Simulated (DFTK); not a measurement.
# Si (P6_3/mmc) in DFTK: notebook

Runs on Si. Level: PBE. Tasks: relaxation of cell and atoms.

Program: DFTK 0.8.2. These are calculated values, not measurements. Logs are shortened: lines on timing, memory, paths and dates and some standing lists are left out, and cuts for length are marked.

## (1) Starting point

It takes space group P6_3/mmc (No. 194, hexagonal). The conventional cell has a = 3.831 Å, b = 3.831 Å, c = 6.333 Å, α = 90.00°, β = 90.00°, γ = 120.00°. Si (site symmetry 3m) is surrounded by 4 Si at 2.35 to 2.37 Å.

This isn't the form of Si at room conditions, which is diamond.

## (2) Relaxation of cell and atoms, PBE

run.jl

```julia
using DFTK
using PseudoPotentialData
using Unitful, UnitfulAtomic
using LinearAlgebra, Printf
include("save.jl")
disable_threading()

# lattice vectors are the columns
lattice = austrip(1u"Å") * [  3.8313174605  -1.9156587303            0.0;
                      0.0   3.3180182508            0.0;
                      0.0            0.0   6.3326220002]
symbols   = [:Si, :Si, :Si, :Si]
positions = [[0.6666666667, 0.3333333333, 0.9369905],
             [0.3333333333, 0.6666666667, 0.4369905],
             [0.6666666667, 0.3333333333, 0.5630095],
             [0.3333333333, 0.6666666667, 0.0630095]]
pseudopotentials = PseudoFamily("dojo.nc.sr.pbe.v0_4_1.standard.upf")
elements = Dict(s => ElementPsp(s, pseudopotentials) for s in unique(symbols))
atoms    = [elements[s] for s in symbols]

build_model(lattice, positions; symmetries=true) =
    model_DFT(lattice, atoms, positions;
              functionals=PBE(),
              temperature=austrip(0.05u"eV"),
              smearing=Smearing.FermiDirac(),
              kinetic_blowup=BlowupCHV(),
              symmetries)
Ecut  = 21.0  # hartree
kgrid = [6, 6, 3]
tol   = 1e-6
to_GPa = ustrip(uconvert(u"GPa", 1u"hartree/bohr^3"))

model0 = build_model(lattice, positions)
model  = model0
basis0 = PlaneWaveBasis(model; Ecut, kgrid)
display(basis0)
results["steps"] = []
previous = Ref{Any}(nothing)
n = 4
w = 3sqrt(n)  # weight of the strain variables
unpack(x) = (DFTK.voigt_strain_to_full(x[3n+1:end] / w) * lattice, [lattice \ x[3i-2:3i] for i in 1:n])

function energy_gradient(x)
    cell, pos = unpack(x)
    model = build_model(cell, pos; symmetries=model0.symmetries)
    basis = PlaneWaveBasis(model; Ecut, kgrid, basis0.fft_size)
    ρ0 = isnothing(previous[]) ? guess_density(basis) : previous[].ρ * previous[].basis.dvol / basis.dvol
    scfres = self_consistent_field(basis;
                                   tol,
                                   ρ=ρ0,
                                   nbandsalg=AdaptiveBands(model; n_bands_converge=13),
                                   callback=identity)
    previous[] = scfres
    forces = compute_forces_cart(scfres)
    G = -vcat([lattice' \ (cell' * f) for f in forces]...)
    stress = compute_stresses_cart(scfres)
    σ = stress / DFTK.voigt_strain_to_full(x[3n+1:end] / w)'
    G = vcat(G, model.unit_cell_volume * DFTK.full_stress_to_voigt((σ + σ') / 2) / w)
    @printf "step %3d  F = %.8f Ha  max force = %.5f eV/Å  p = %8.4f GPa  V = %.4f Å^3  SCF %d\n" length(results["steps"]) scfres.energies.total ustrip(auconvert(u"eV/Å", maximum(norm, forces))) (-tr(stress) / 3 * to_GPa) ustrip(auconvert(u"Å^3", model.unit_cell_volume)) scfres.n_iter
    push!(results["steps"], Dict("total" => scfres.energies.total, "cell" => rows(eachcol(cell)), "frac" => rows(pos), "forces" => rows(forces), "n_iter" => scfres.n_iter, "stress" => rows(eachrow(stress))))
    scfres.energies.total, G
end

x0 = vcat([lattice * p for p in positions]..., zeros(6))
gtol = 2e-4
function bfgs(x; maxsteps, maxmove=0.3)
    H = Matrix(0.3I, length(x), length(x))  # start Hessian, hartree/bohr^2
    _, g = energy_gradient(x)
    for step in 1:maxsteps
        maximum(abs, g) < gtol && return x, true
        λ, V = eigen(Symmetric(H))
        dx = -V * ((V' * g) ./ abs.(λ))
        dx *= min(1, maxmove / maximum(abs, dx))
        x += dx
        _, gnew = energy_gradient(x)
        dg, Hdx = gnew - g, H * dx
        H += dg * dg' / dot(dg, dx) - Hdx * Hdx' / dot(dx, Hdx)
        g = gnew
    end
    x, maximum(abs, g) < gtol
end
x, relaxed = bfgs(x0; maxsteps=30)
println(relaxed ? "Gradient converged" : "Stopped without reaching the gradient tolerance")
scfres = previous[]
cell, pos = unpack(x)
println("Final lattice vectors (Å)")
display(round.(ustrip.(auconvert.(u"Å", cell')); digits=6))
println("Final reduced positions")
foreach((s, p) -> println(s, "  ", round.(p; digits=6)), symbols, pos)
results["relaxed"] = relaxed
display(scfres.energies)
@printf "Fermi level: %.6f eV\n" ustrip(auconvert(u"eV", something(scfres.εF, NaN)))
forces = compute_forces_cart(scfres)
println("Forces (eV/Å)")
for (s, f) in zip(symbols, forces)
    @printf "%-3s %12.6f %12.6f %12.6f\n" s ustrip.(auconvert.(u"eV/Å", f))...
end
stress = compute_stresses_cart(scfres)
println("Stress (GPa)")
display(round.(stress * to_GPa; digits=4))
println("Levels at the first k-point (eV): ", round.(ustrip.(auconvert.(u"eV", scfres.eigenvalues[1][1:scfres.n_bands_converge])); digits=4))
save_scf!(scfres; forces, stress)
```

Potentials or basis: dojo.nc.sr.pbe.v0_4_1.standard.upf (PBE).

Started as:

```bash
julia --threads=1 run.jl  # save.jl only writes the numbers to a file and isn't shown; printed stress counts tension as positive; times include loading and compiling
```

The program printed:

```text
PlaneWaveBasis discretization:

    Ecut                 : 21.0 Ha
    fft_size             : (32, 32, 54), 55296 total points
    kgrid                : MonkhorstPack([6, 6, 3])
    num.   red. kpoints  : 108
    num. irred. kpoints  : 14

    Discretized Model(gga_x_pbe+gga_c_pbe, 3D):
        lattice (in Bohr)    : [7.24014   , -3.62007  , 0         ]
                               [0         , 6.27015   , 0         ]
                               [0         , 0         , 11.9669   ]
        unit cell volume     : 543.26 Bohr³

        atoms                : Si₄
        pseudopot. family    : PseudoFamily("dojo.nc.sr.pbe.v0_4_1.standard.upf")

        num. electrons       : 16
        spin polarization    : none
        temperature          : 0.0018375 Ha
        smearing             : DFTK.Smearing.FermiDirac()

        terms                : Kinetic(, blowup=BlowupCHV())
                               AtomicLocal()
                               AtomicNonlocal()
                               Ewald(nothing)
                               PspCorrection()
                               Hartree()
                               Xc(gga_x_pbe, gga_c_pbe)
                               Entropy()
step   0  F = -16.92198289 Ha  max force = 0.00950 eV/Å  p =   1.4353 GPa  V = 80.5027 Å^3  SCF 8
step   1  F = -16.92213221 Ha  max force = 0.00548 eV/Å  p =   0.7520 GPa  V = 81.0968 Å^3  SCF 6
step   2  F = -16.92219118 Ha  max force = 0.00214 eV/Å  p =   0.0167 GPa  V = 81.7627 Å^3  SCF 6
Gradient converged
Final lattice vectors (Å)
3×3 Matrix{Float64}:
  3.85193  -0.0       0.0
 -1.92596   3.33587  -0.0
  0.0       0.0       6.36309
Final reduced positions
Si  [0.666667, 0.333333, 0.937105]
Si  [0.333333, 0.666667, 0.437105]
Si  [0.666667, 0.333333, 0.562895]
Si  [0.333333, 0.666667, 0.062895]
Energy breakdown (in Ha):
    Kinetic             6.0914996
    AtomicLocal         -4.7095940
    AtomicNonlocal      2.2945393
    Ewald               -16.6583974
    PspCorrection       1.0837383
    Hartree             1.1382003
    Xc                  -6.1621666
    Entropy             -0.0000106

    total               -16.922191179374
Fermi level: 4.632652 eV
Forces (eV/Å)
Si     -0.000000     0.000000     0.002138
Si      0.000000    -0.000000     0.002138
Si     -0.000000     0.000000    -0.002138
Si      0.000000    -0.000000    -0.002138
Stress (GPa)
3×3 StaticArraysCore.SMatrix{3, 3, Float64, 9} with indices SOneTo(3)×SOneTo(3):
 -0.0419  -0.0     -0.0
 -0.0     -0.0419   0.0
  0.0      0.0      0.0339
Levels at the first k-point (eV): [-7.6606, -5.4149, -2.712, 2.9228, 2.9228, 4.0893, 4.42, 4.42, 5.396, 6.4261, 6.4261, 6.7328, 7.7432]
```

It took 95 s on 1 thread of Intel Xeon 6975P-C (Granite Rapids), shared host; peak memory 1.7 GiB.

What came out:

| Property | Result |
| --- | --- |
| Free energy | -460.4763 eV |
| Relaxed volume | 20.44 Å³/atom |
| Relaxed cell | a = 3.852 Å, b = 3.852 Å, c = 6.363 Å, α = 90.00°, β = 90.00°, γ = 120.00° |
| Space group after relaxing (to 0.05 Å) | P6_3/mmc (No. 194) |
| Energy gained by relaxing | 1.4 meV/atom |
| Ionic steps | 3 |
| Pressure after relaxing | 0.0 GPa |
| Band gap on the k mesh | 0.45 eV, indirect (least direct gap 0.98 eV) |

Forces on the atoms (eV/Å):
```
Si   0.000  0.000  0.002
Si   0.000  0.000  0.002
Si   0.000  0.000 -0.002
Si   0.000  0.000 -0.002
```

The path:
| step | energy change (eV) | largest force (eV/Å) | pressure (GPa) | volume (Å³) |
| --- | --- | --- | --- | --- |
| 1 | 0.0000 | 0.0095 | 1.44 | 80.50 |
| 2 | -0.0041 | 0.0055 | 0.75 | 81.10 |
| 3 | -0.0057 | 0.0021 | 0.02 | 81.76 |

Final structure:
```
CELL_PARAMETERS angstrom
3.85193 0.00000 0.00000
-1.92596 3.33587 0.00000
0.00000 0.00000 6.36309
ATOMIC_POSITIONS crystal
Si 0.66667 0.33333 0.93710
Si 0.33333 0.66667 0.43710
Si 0.66667 0.33333 0.56290
Si 0.33333 0.66667 0.06290
```

Levels at points of the mesh, in eV from the valence-band top:
```csv
k point,band 5,band 6,band 7,band 8,band 9,band 10,band 11,band 12
"(0.00, 0.00, 0.00)",-1.50,-0.33,0.00,0.00,0.98,2.01,2.01,2.31
"(-0.50, 0.00, 0.00)",-4.59,-3.01,-2.92,-1.42,0.45,2.32,3.02,3.13
```

Caveat: an odd mesh through Γ misses points on the zone boundary, where band edges often lie. A hybrid or GW would open this gap; PBE tends to underestimate it.

## (3) Relaxation of cell and atoms, PBE, target pressure 5 GPa, at which the enthalpy is minimised

Changes to run.jl since step 2:

```diff
@@ -40,2 +40,3 @@
 w = 3sqrt(n)  # weight of the strain variables
+pressure = 5.0 / to_GPa  # target
 unpack(x) = (DFTK.voigt_strain_to_full(x[3n+1:end] / w) * lattice, [lattice \ x[3i-2:3i] for i in 1:n])
@@ -56,3 +57,3 @@
     stress = compute_stresses_cart(scfres)
-    σ = stress / DFTK.voigt_strain_to_full(x[3n+1:end] / w)'
+    σ = (stress + pressure * I) / DFTK.voigt_strain_to_full(x[3n+1:end] / w)'
     G = vcat(G, model.unit_cell_volume * DFTK.full_stress_to_voigt((σ + σ') / 2) / w)
@@ -60,3 +61,3 @@
     push!(results["steps"], Dict("total" => scfres.energies.total, "cell" => rows(eachcol(cell)), "frac" => rows(pos), "forces" => rows(forces), "n_iter" => scfres.n_iter, "stress" => rows(eachrow(stress))))
-    scfres.energies.total, G
+    scfres.energies.total + pressure * model.unit_cell_volume, G
 end
```

Potentials or basis: dojo.nc.sr.pbe.v0_4_1.standard.upf (PBE).

Started as:

```bash
julia --threads=1 run.jl  # save.jl only writes the numbers to a file and isn't shown; printed stress counts tension as positive; times include loading and compiling
```

Wall time 2 min (1 thread of Intel Xeon 6975P-C (Granite Rapids), shared host); peak memory 1.7 GiB.

It converged, with:

```yaml
Free_energy: -460.4159 eV
Relaxed_volume: 19.43 Å³/atom
Relaxed_cell: a = 3.787 Å, b = 3.787 Å, c = 6.257 Å, α = 90.00°, β = 90.00°, γ = 120.00°
Space_group_after_relaxing_to_0.05_Å: P6_3/mmc (No. 194)
Pressure_after_relaxing: 5.0 GPa
Band_gap_on_the_k_mesh: 0.33 eV, indirect (least direct gap 1.11 eV)
```

The path:
```
step  energy change (eV)  largest force (eV/Å)  pressure (GPa)  volume (Å³)
   1              0.0000                0.0095            1.44        80.50
   2              0.0212                0.0044            3.24        79.04
   3              0.0570                0.0005            5.10        77.66
   4              0.0547                0.0008            5.00        77.73
```

Final structure:
```
Si
1.0
     3.78734    0.00000    0.00000
    -1.89367    3.27993    0.00000
     0.00000    0.00000    6.25740
Si
4
Direct
  0.66667 0.33333 0.93700
  0.33333 0.66667 0.43700
  0.66667 0.33333 0.56300
  0.33333 0.66667 0.06300
```

Levels at points of the mesh, in eV from the valence-band top:
| k point | band 5 | band 6 | band 7 | band 8 | band 9 | band 10 | band 11 | band 12 |
| --- | --- | --- | --- | --- | --- | --- | --- | --- |
| (0.00, 0.00, 0.00) | -1.58 | -0.37 | 0.00 | 0.00 | 1.11 | 1.97 | 1.97 | 2.38 |
| (-0.50, 0.00, 0.00) | -4.84 | -3.17 | -3.13 | -1.49 | 0.33 | 2.38 | 2.96 | 3.07 |

Caveat: an odd mesh through Γ misses points on the zone boundary, where band edges often lie.

## (4) Relaxation of cell and atoms, PBE, target pressure 10 GPa, at which the enthalpy is minimised

Changes to run.jl since step 3:

```diff
@@ -40,3 +40,3 @@
 w = 3sqrt(n)  # weight of the strain variables
-pressure = 5.0 / to_GPa  # target
+pressure = 10.0 / to_GPa  # target
 unpack(x) = (DFTK.voigt_strain_to_full(x[3n+1:end] / w) * lattice, [lattice \ x[3i-2:3i] for i in 1:n])
```

Potentials or basis: dojo.nc.sr.pbe.v0_4_1.standard.upf (PBE).

Started as:

```bash
julia --threads=1 run.jl  # save.jl only writes the numbers to a file and isn't shown; printed stress counts tension as positive; times include loading and compiling
```

The program printed:

```text
PlaneWaveBasis discretization:

    Ecut                 : 21.0 Ha
    fft_size             : (32, 32, 54), 55296 total points
    kgrid                : MonkhorstPack([6, 6, 3])
    num.   red. kpoints  : 108
    num. irred. kpoints  : 14

    Discretized Model(gga_x_pbe+gga_c_pbe, 3D):
        lattice (in Bohr)    : [7.24014   , -3.62007  , 0         ]
                               [0         , 6.27015   , 0         ]
                               [0         , 0         , 11.9669   ]
        unit cell volume     : 543.26 Bohr³

        atoms                : Si₄
        pseudopot. family    : PseudoFamily("dojo.nc.sr.pbe.v0_4_1.standard.upf")

        num. electrons       : 16
        spin polarization    : none
        temperature          : 0.0018375 Ha
        smearing             : DFTK.Smearing.FermiDirac()

        terms                : Kinetic(, blowup=BlowupCHV())
                               AtomicLocal()
                               AtomicNonlocal()
                               Ewald(nothing)
                               PspCorrection()
                               Hartree()
                               Xc(gga_x_pbe, gga_c_pbe)
                               Entropy()
step   0  F = -16.92198289 Ha  max force = 0.00950 eV/Å  p =   1.4353 GPa  V = 80.5027 Å^3  SCF 8
step   1  F = -16.91907098 Ha  max force = 0.01531 eV/Å  p =   6.0204 GPa  V = 77.0178 Å^3  SCF 8
step   2  F = -16.91382928 Ha  max force = 0.00101 eV/Å  p =  10.4928 GPa  V = 74.2274 Å^3  SCF 7
step   3  F = -16.91452697 Ha  max force = 0.00394 eV/Å  p =   9.9781 GPa  V = 74.5244 Å^3  SCF 6
Gradient converged
Final lattice vectors (Å)
3×3 Matrix{Float64}:
  3.73418  -0.0     -0.0
 -1.86709   3.2339   0.0
 -0.0       0.0      6.1713
Final reduced positions
Si  [0.666667, 0.333333, 0.936896]
Si  [0.333333, 0.666667, 0.436896]
Si  [0.666667, 0.333333, 0.563104]
Si  [0.333333, 0.666667, 0.063104]
Energy breakdown (in Ha):
    Kinetic             6.3293311
    AtomicLocal         -4.3898710
    AtomicNonlocal      2.3483855
    Ewald               -17.1814929
    PspCorrection       1.1889989
    Hartree             1.0571134
    Xc                  -6.2669410
    Entropy             -0.0000510

    total               -16.914526971269
Fermi level: 5.394354 eV
Forces (eV/Å)
Si      0.000000    -0.000000    -0.003943
Si     -0.000000     0.000000    -0.003943
Si      0.000000    -0.000000     0.003943
Si     -0.000000     0.000000     0.003943
Stress (GPa)
3×3 StaticArraysCore.SMatrix{3, 3, Float64, 9} with indices SOneTo(3)×SOneTo(3):
 -9.9456   0.0      -0.0
 -0.0     -9.9456   -0.0
 -0.0     -0.0     -10.0433
Levels at the first k-point (eV): [-7.5008, -5.0158, -2.3678, 3.6427, 3.6427, 4.8791, 5.2901, 5.2901, 6.5039, 7.2195, 7.2195, 7.6934, 9.511]
```

It took 2 min on 1 thread of Intel Xeon 6975P-C (Granite Rapids), shared host; peak memory 1.7 GiB.

Results:

- Free energy: -460.2677 eV
- Relaxed volume: 18.63 Å³/atom
- Relaxed cell: a = 3.734 Å, b = 3.734 Å, c = 6.171 Å, α = 90.00°, β = 90.00°, γ = 120.00°
- Space group after relaxing (to 0.05 Å): P6_3/mmc (No. 194)
- Pressure after relaxing: 10.0 GPa
- Largest force after relaxing: 0.004 eV/Å
- Band gap on the k mesh: 0.23 eV, indirect (least direct gap 1.21 eV)

Forces on the atoms (eV/Å):
```
Si   0.000  0.000 -0.004
Si   0.000  0.000 -0.004
Si   0.000  0.000  0.004
Si   0.000  0.000  0.004
```

Step by step:
| step | energy change (eV) | largest force (eV/Å) | pressure (GPa) | volume (Å³) |
| --- | --- | --- | --- | --- |
| 1 | 0.0000 | 0.0095 | 1.44 | 80.50 |
| 2 | 0.0792 | 0.0153 | 6.02 | 77.02 |
| 3 | 0.2219 | 0.0010 | 10.49 | 74.23 |
| 4 | 0.2029 | 0.0039 | 9.98 | 74.52 |

Final structure:
```
Si
1.0
     3.73418    0.00000    0.00000
    -1.86709    3.23390    0.00000
     0.00000    0.00000    6.17130
Si
4
Direct
  0.66667 0.33333 0.93690
  0.33333 0.66667 0.43690
  0.66667 0.33333 0.56310
  0.33333 0.66667 0.06310
```

Caveat: an odd mesh through Γ misses points on the zone boundary, where band edges often lie.

[end of part 1 of 2]
